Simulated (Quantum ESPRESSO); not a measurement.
HfS2: phonons with LDA

Crystal: HfS2.

```
Hf S
1.0
     3.63966    0.00000    0.00000
    -1.81983    3.15204    0.00000
     0.00000    0.00000    6.05556
Hf S
1 2
Direct
  0.00000 0.00000 0.00000
  0.33333 0.66667 0.23605
  0.66667 0.33333 0.76395
```

The cell is a database's computed one.

* Program: Quantum ESPRESSO 7.5
* Task: phonons
* Functional: LDA
* Potentials or basis: PseudoDojo 0.4.1 SR LDA standard
* Cutoff: 789 eV
* Density cutoff: 3157 eV
* k mesh: 6 × 6 × 4, shifted
* Occupations: fermi-dirac, width 0.05 eV
* Spin: no spin polarisation
* Form of the LDA correlation: PW92
* Mixing beta: 0.5
* Most SCF iterations: 120
* SCF threshold: 6e-10 Ry

* Relaxed volume: 20.68 Å³/atom
* Relaxed cell: a = 3.554 Å, b = 3.554 Å, c = 5.669 Å, α = 90.00°, β = 90.00°, γ = 120.00°
* Space group after relaxing (to 0.05 Å): P-3m1 (No. 164)
* Pressure after relaxing: 0.0 GPa
* Electronic dielectric tensor (diagonal): 14.88, 14.88, 6.62
* Born charges (mean of the diagonal): Hf +5.87; S -3.10 e
* Highest phonon frequency at Γ, LO-TO splitting left out: 334 cm⁻¹
* Static dielectric tensor (diagonal): 64.35, 64.35, 7.44

The path:
| step | energy change (eV) | largest force (eV/Å) | pressure (GPa) | volume (Å³) |
| --- | --- | --- | --- | --- |
| 1 | 0.0000 | 0.3107 | -4.54 | 69.47 |
| 2 | -0.0360 | 0.0338 | -2.03 | 67.88 |
| 3 | -0.0460 | 0.2550 | -0.12 | 66.59 |
| 4 | -0.0490 | 0.2445 | 0.09 | 66.25 |
| 5 | -0.0524 | 0.1965 | 0.10 | 65.93 |
| 6 | -0.0559 | 0.1192 | 0.02 | 65.50 |
| 7 | -0.0587 | 0.0147 | -0.12 | 64.86 |
| 8 | -0.0606 | 0.0259 | -0.19 | 64.46 |
| 9 | -0.0637 | 0.0601 | -0.23 | 63.90 |
| 10 | -0.0679 | 0.0857 | -0.22 | 63.16 |
| 11 | -0.0727 | 0.0983 | -0.13 | 62.18 |
| 12 | -0.0749 | 0.0758 | -0.05 | 61.60 |
| 13 | -0.0755 | 0.0403 | -0.10 | 61.89 |
| 14 | -0.0757 | 0.0035 | -0.03 | 62.03 |
| 15 | -0.0757 | 0.0004 | 0.00 | 62.03 |

Final structure:
```
Hf S
1.0
     3.55439    0.00000    0.00000
    -1.77719    3.07819    0.00000
     0.00000    0.00000    5.66929
Hf S
1 2
Direct
  0.00000 0.00000 0.00000
  0.33333 0.66667 0.25372
  0.66667 0.33333 0.74628
```

Levels at points of the mesh, in eV from the valence-band top:
```tsv
k point	band 10	band 11	band 12	band 13	band 14	band 15
(0.00, 0.00, 0.12)	-0.14	0.00	0.00	1.88	1.88	2.57
```

Phonon frequencies in cm⁻¹ (negative: imaginary):
```csv
q point,frequencies
"(0.000, 0.000, 0.000)",2 2 2 146 146 265 265 308 334
```

Electronic dielectric tensor:
```
14.88  0.00  0.00
 0.00 14.88  0.00
 0.00  0.00  6.62
```

Born effective charge tensors (e):
atom 1, Hf
```
7.72 0.00 0.00
0.00 7.72 0.00
0.00 0.00 2.15
```
atom 2, S
```
-4.12  0.00  0.00
 0.00 -4.12  0.00
 0.00  0.00 -1.07
```
atom 3, S
```
-4.12  0.00  0.00
 0.00 -4.12  0.00
 0.00  0.00 -1.07
```

Optical modes at Γ, degenerate ones joined, polar ones without the macroscopic field:
```csv
cm⁻¹,components,symmetry,active in,"IR intensity, summed ((D/Å)²/amu)"
146,2,Eu,IR,60.96
265,2,Eg,Raman,0.00
308,1,A2u,IR,2.26
334,1,A1g,Raman,0.00
```

Zone-centre frequencies without and with the macroscopic field along z (cm⁻¹):
```tsv
	optical modes in rising order
without	146 146 265 265 308 334
with the field	146 146 265 265 327 334
```

Static dielectric tensor, electrons and zone-centre modes:
```
64.35  0.00  0.00
 0.00 64.35  0.00
 0.00  0.00  7.44
```

Wall time 9.6 min on 1 thread of AMD EPYC 7R13 Processor (Zen 3), on a shared host, peak memory 0.09 GiB.

Caveat: the mesh is thin for the dielectric tensor, Born charges and intensities, which usually come out too large; the layers were relaxed without a dispersion term, so their spacing and the soft interlayer modes are unreliable; the Born charges break their sum rule by 0.34 e, a sign of too thin a mesh. Spin-orbit coupling is left out, which matters for the levels of Hf.
